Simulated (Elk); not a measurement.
Runs of Elk 11.2.3 (patched build) on Al. The structure is cubic, space group Fm-3m (No. 225). Conventional cell: a = 4.050 Å, b = 4.050 Å, c = 4.050 Å, α = 90.00°, β = 90.00°, γ = 90.00°. Al (site symmetry m-3m) is surrounded by 12 Al at 2.86 Å. 

```csv
task,level,potentials or basis,k mesh,q mesh,local orbitals added to the species files,tasks,gmaxvr,lmaxapw,rgkmax,mesh quality,gap on the mesh (eV),V0 of scaled cells (Å³/atom),B0 (GPa)
single point,B3LYP,APW+lo,6 × 6 × 6,6 × 6 × 6,["Al d"],"[0, 5]",14,9,8,coarse,none,-,-
single point,PBE,APW+lo with extra local orbitals,11 × 11 × 11,-,-,"[0, 33, 43, 53]",16,10,8,not flagged,none,-,-
equation of state,LDA,APW+lo converged,11 × 11 × 11,-,["Al d"],-,20,10,10,not flagged,-,15.83,85
equation of state,PBE,APW+lo converged,11 × 11 × 11,-,["Al d"],-,20,10,10,not flagged,-,(a),79
```

Alike in all rows: no spin polarisation; cell as given; smearing fermi-dirac 0.05 eV.

Q: Estimate the missing entries.

A: (a) 16.51.

Caveats: some runs use coarse meshes; totals and gaps of exact exchange converge slowly with the mesh (some runs).

A k mesh can miss the band edges.

A gap of «none» marks a metal or a gap under the smearing width.

Not every run made on this cell is shown here.

Wall time of the runs: PBE single point (2 runs), 9.2 to 43 s each on 4 threads; LDA equation of state, 64 s on 2 threads; B3LYP single point, 9.6 min on 2 threads. They ran on Arm Neoverse N1 or Arm Neoverse V2. Launch command of the longest: `OMP_NUM_THREADS=2 elk`. Each time covers all that its run computed. The hosts were shared with other jobs, which can slow a run.
